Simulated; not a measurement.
**CaCd (Pm-3m): electronic heat capacity and spin susceptibility from the density of states**

The calculation used DFT PBE, scalar-relativistic, plane waves, PAW.

Plane waves to 420 eV, a k mesh through Γ of 12×12×12 on the computed 2-atom cell and Gaussian smearing (0.10 eV); no spin polarisation.

Relaxed cell: Pm-3m, a = 3.848 Å, b = 3.848 Å, c = 3.848 Å, α = 90.00°, β = 90.00°, γ = 90.00°, 2 atoms in the primitive cell. Whether it is the stable form of this composition wasn't checked.

The density of states at the Fermi level is 1.290 states/eV in the cell of 2 atoms (1 formula unit; both spins, tetrahedra on a 18×18×18 mesh).

Question: What Sommerfeld coefficient and Pauli susceptibility does this give?

Answer: Per formula unit N(E_F) = 1.290 states/eV. γ = (π²/3) k_B² N(E_F) N_A = 2.357 mJ/(mol K²) per state/eV, so γ = 3.0 mJ/(mol K²), a mole of formula units. χ_P = μ_B² N(E_F) N_A = 3.23×10⁻⁵ emu/mol per state/eV gives 4.2×10⁻⁵ emu/mol. This is the bare band result: a measured γ of the same phase is as a rule larger by a factor 1 + λ from phonons and spin fluctuations, the spin part of χ is larger by the Stoner factor, and a measured χ also holds orbital and core terms. N(E_F) at one energy is sensitive to the mesh where the density of states has sharp peaks.

Run time: a run of the PBE single point behind this (2 atoms in its input) took 21 s of wall time on one thread of Arm Neoverse V1. The command was `dft run input.yaml --threads 1 --pin off --max-ram 2560MiB --backend cpu --events-out ev --progress --plain --runs-dir out`. The host was shared, so the time is rough. The program was a development build.
